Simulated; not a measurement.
**AgO: distorted cells**

The calculation used DFT PBE, scalar-relativistic, plane waves, PAW.

Settings: cutoff 420 eV, Γ-centred mesh 12×12×12 on the computed 2-atom cell, Gaussian smearing of 0.10 eV; no spin polarisation.

Reference cell:

```
CELL_PARAMETERS angstrom
0.00000 2.40800 2.40800
2.40800 0.00000 2.40800
2.40800 2.40800 0.00000
ATOMIC_POSITIONS crystal
Ag 0.00000 0.00000 0.00000
O 0.75000 0.75000 0.75000
```

Each variant moves atoms of this cell by the vectors given, if any (Å), and then applies a symmetric strain (tensor components, Cartesian axes). The reference cell isn't relaxed at this level. Energies are per atom at zero smearing, counted from the lowest variant. Pressure is positive in compression.

1. strain (xx yy zz yz xz xy, %) 4.58 4.61 4.54 0.37 0.02 -0.50; moves: Ag1 (-0.003, -0.020, 0.098); O2 (0.003, 0.020, -0.098)
2. strain (xx yy zz yz xz xy, %) 3.21 6.68 4.93 0.52 -0.04 -2.00; moves: Ag1 (-0.047, -0.036, 0.006); O2 (0.047, 0.036, -0.006)
3. strain (xx yy zz yz xz xy, %) 8.88 2.88 2.88 0.00 0.00 0.00

(1) Order the variants by energy, lowest first.

(2) Order them by pressure, highest first.

Spin polarisation was left out, and a magnetic state may lie lower.

## Answers

(1) 3 (0.0 meV/atom), 2 (10.5 meV/atom), 1 (21.1 meV/atom).

(2) 1 (1.76 GPa), 2 (0.12 GPa), 3 (-0.33 GPa).

Time and hardware: 3 timed runs behind this (PBE single point; inputs of 2 atoms) needed 5.7 to 42 s of wall time each, on one thread (processor not recorded). The program was a development build.
